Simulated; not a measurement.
Relax this structure to zero stress and force, keeping its symmetry:

```xyz
8
Lattice="6.5283 0.0000 0.0000 -3.2642 5.6537 0.0000 0.0000 0.0000 5.1736" Properties=species:S:1:pos:R:3 pbc="T T T"
Sc    1.6149    0.9324    3.8802
Sc    4.9134    0.9324    3.8802
Sc    3.2642    3.7890    3.8802
Sc    1.6493    4.7213    1.2934
Sc   -1.6493    4.7213    1.2934
Sc    0.0000    1.8647    1.2934
Bi    3.2642    1.8846    1.2934
Bi    0.0000    3.7691    3.8802
```

All numbers below come from DFT PBE, scalar-relativistic, plane waves, PAW.

Settings: cutoff 420 eV, Γ-centred mesh 6×6×8 on the computed 8-atom cell, Gaussian smearing of 0.10 eV; no spin polarisation.

What does it relax to?

The volume decreases by 0.10 Å³/atom to 23.77 Å³/atom, and the energy changes by under 0.1 meV/atom. Final structure:
```yaml
crystal:
  lattice:
    - [6.51793, 0.00000, 0.00000]
    - [-3.25897, 5.64469, 0.00000]
    - [0.00000, 0.00000, 5.16888]
  atoms:
    - { symbol: Sc, position: [0.32982, 0.16491, 0.75000] }
    - { symbol: Sc, position: [0.83509, 0.16491, 0.75000] }
    - { symbol: Sc, position: [0.83509, 0.67018, 0.75000] }
    - { symbol: Sc, position: [0.67018, 0.83509, 0.25000] }
    - { symbol: Sc, position: [0.16491, 0.83509, 0.25000] }
    - { symbol: Sc, position: [0.16491, 0.32982, 0.25000] }
    - { symbol: Bi, position: [0.66667, 0.33333, 0.25000] }
    - { symbol: Bi, position: [0.33333, 0.66667, 0.75000] }
```

Spin–orbit coupling is left out, which can shift energies with elements as heavy as these.

Cost: 1 run of about 2.4 core-minutes, on Intel Xeon Platinum 8259CL (Skylake/Cascade Lake) (shared hosts).